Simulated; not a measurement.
CoSn$_{2}$: a faulty run and its cure

The input below was meant for crystalline CoSn$_{2}$, with r2SCAN, plane waves and PAW.

```yaml
crystal:
  lattice:
    - [-3.1825, 3.1825, 2.7285]
    - [3.1825, -3.1825, 2.7285]
    - [3.1825, 3.1825, -2.7285]
  atoms:
    - { symbol: Co, position: [0.25, 0.25, 0.0], spin: 1.11 }
    - { symbol: Co, position: [0.75, 0.75, 0.0], spin: -1.12 }
    - { symbol: Sn, position: [0.658, 0.158, 0.816] }
    - { symbol: Sn, position: [0.158, 0.342, 0.5] }
    - { symbol: Sn, position: [0.342, 0.842, 0.184] }
    - { symbol: Sn, position: [0.842, 0.658, 0.5] }
basis:
  ecutwfc: 500
kpoints:
  mp_grid: { grid: [8, 8, 8] }
hamiltonian:
  xc: r2scan
scf:
  occupations: { method: gaussian, width: 0.1 }
  n_extra_bands: 0
output:
  forces: true
  stress: true
  eigenvalues: true
  populations: true
magnetization:
  spin_polarized: true
```

Command:

```bash
dft run input.yaml --threads 1 --pin off --max-ram 2560MiB --backend cpu --events-out ev --progress --plain --runs-dir out
```

The program printed:

```text
Error: inconsistent input (scf.n_extra_bands): n_bands = 45 cannot host the net starting moment |Σ_I m_I| = 0.0100 μB: with N_el = 90 the majority spin channel must hold (N_el + |M|)/2 = 45.0050 electrons at no more than one per band — at least 46 bands (45 bands cap the reachable moment at 2·n_bands − N_el = 0.0000 μB); raise scf.n_extra_bands until at least 46 bands are solved (omitted, it auto-derives to 56)
```

Question: Which fault does the input hold?
A. A relaxation cut at too few steps
B. Too few bands for the starting moment
C. A key that the program doesn't know
D. Starting moments far too small
E. An atom listed twice

Answer: B. The majority spin channel needs (N + |M|)/2 bands for N electrons and a moment M. The cure is more bands.

Mended input, as a difference (which also takes the starting moments of the reference run):

```diff
 crystal:
   atoms:
-    - { symbol: Co, position: [0.25, 0.25, 0.0], spin: 1.11 }
-    - { symbol: Co, position: [0.75, 0.75, 0.0], spin: -1.12 }
+    - { symbol: Co, position: [0.25, 0.25, 0.0], spin: 1.22 }
+    - { symbol: Co, position: [0.75, 0.75, 0.0], spin: -1.39 }
 scf:
-  n_extra_bands: 0
```

The mended run converges, with a pressure of -0.68 GPa, a largest force of 0.859 eV/Å, no gap, site moments (μB) Co +1.01, Co -1.02.

Time of the mended run: 5.2 min on 1 thread of Oxide Virtual Turin-like Processor (Zen 5), on a shared host, peak memory 1.1 GiB.